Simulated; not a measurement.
A plane-wave DFT run (scalar-relativistic PAW potentials unless the input names others): input and command.

```yaml
crystal:
  lattice:
    - [0.0, 2.8171861471, 2.8171861471]
    - [2.8171861471, 0.0, 2.8171861471]
    - [2.8171861471, 2.8171861471, 0.0]
  atoms:
    - { symbol: Ca, position: [0.0, 0.0, 0.0] }
    - { symbol: S, position: [0.5, 0.5, 0.5] }
basis:
  ecutwfc: 420
kpoints:
  mp_grid: { grid: [8, 7, 9] }
hamiltonian:
  xc: pbesol
scf:
  occupations: { method: gaussian, width: 0.05 }
  max_iter: 50
output:
  forces: true
  eigenvalues: true
  stress: true
```

```bash
dft run input.yaml --threads 2 --pin off --max-ram 5120MiB --backend cpu --events-out ev --progress --plain --runs-dir out
```

Abridged log:
```
Warning: crystal.symmetry: narrowed to the stabiliser of the k-point mesh — unitary ops 48 → 2; excluded 46 operations that carry a point of the 8×7×9 mesh (shift [0, 0, 0]) off the mesh (the run samples exactly the mesh kpoints.mp_grid names, as under crystal.symmetry.detect: false, and its converged state has the mesh's symmetry, not the crystal's; ε∞, the Born charges and the force constants of a linear response (`dielectric:` by the response, `phonons.method: dfpt`) are averaged over those of the crystal's operations that the state keeps within a tolerance, where `mesh_tensors`, `unaverage ...
Basis set: ecut = 420 eV, 893 PW (Γ), exchange–correlation on 54×54×54 points (8 copies of the dense FFT grid, shifted against one another)
Bands: 12, of which v1, the nominal top of the filled ones, is band 8 counted from 1 (7 counted from 0)
Symmetry: 2 space group operations
k-points: 253 of 504
SCF iter   1: F=—  HF=-2683.058219 eV  |F-HF|=—  |Δ(HF+E_count)|=         —  Δρ=4.16e-3  dr2=1.23e-2  ethr=1.77e-3  ⟨swp⟩=6.9  Hψ=21597  notcnv=0
SCF iter   2: F=—  HF=-2683.053869 eV  |F-HF|=—  |Δ(HF+E_count)|=   4.35e-3  Δρ=1.20e-3  dr2=4.08e-4  ethr=7.66e-5  ⟨swp⟩=2.1  Hψ=6722  notcnv=0
SCF iter   3: F=—  HF=-2683.053831 eV  |F-HF|=—  |Δ(HF+E_count)|=   3.76e-5  Δρ=5.00e-4  dr2=8.07e-5  ethr=2.55e-6  ⟨swp⟩=2.0  Hψ=4739  notcnv=0
SCF iter   4: F=—  HF=-2683.053861 eV  |F-HF|=—  |Δ(HF+E_count)|=   2.92e-5  Δρ=1.30e-4  dr2=3.92e-6  ethr=5.04e-7  ⟨swp⟩=2.0  Hψ=3742  notcnv=0
SCF iter   5: F=-2683.053861 eV  HF=-2683.053862 eV  |F-HF|=2.76e-8  |Δ(HF+E_count)|=   9.92e-7  Δρ=9.73e-6  dr2=5.08e-8  ethr=2.45e-8  ⟨swp⟩=2.0  Hψ=4023  notcnv=0
SCF iter   6: F=-2683.053862 eV  HF=-2683.053862 eV  |F-HF|=4.54e-10  |Δ(HF+E_count)|=   1.17e-9  Δρ=2.07e-6  dr2=1.37e-9  ethr=3.17e-10  ⟨swp⟩=2.6  Hψ=10652  notcnv=0
SCF 1 converged in 6 iterations: F = -2683.053862 eV  dr2 = 1.37e-9
SCF converged after 6 iterations
Free energy (F): -2683.053862 eV
Harris-Foulkes:  -2683.053862 eV  (|F-HF|=4.54e-10)
Internal energy: -2683.053862 eV  (E = F + TS)
E sigma→0 (E₀):  -2683.053862 eV
Fermi energy:    7.335999 eV
--- Forces (eV/Å), atoms counted from 1 ---
  atom   1  Ca     0.00000000     0.00000000     0.00000000
  atom   2  S      0.00000000     0.00000000     0.00000000
--- Stress (GPa, compression-positive) ---
       -0.042187       0.000287       0.001386
        0.000287      -0.043072       0.000268
        0.001386       0.000268      -0.041716
  P = ⅓ Tr σ = -0.0423 GPa (-0.423 kbar)
```

One setting here is unusual or wrong in general: a mesh that breaks the symmetry (kpoints.mp_grid.grid: [8, 8, 8] → [8, 7, 9]). For this cell it did little harm to the result: the run converged in 6 SCF iterations (reference: 6) with an energy at zero smearing 0.01 meV/atom below the reference's, pressure -0.04 GPa, largest force 0.000 eV/Å, gap on the mesh 2.22 eV. The program drops the symmetry operations that the mesh breaks, which leaves more k-points to solve, 253 here. A reference run from the same start on usual settings converged with pressure -0.04 GPa, largest force 0.000 eV/Å, gap on the mesh 2.16 eV.

The run took 3.9 s on 2 threads of Arm Neoverse V1 (shared host), peak memory 0.39 GiB.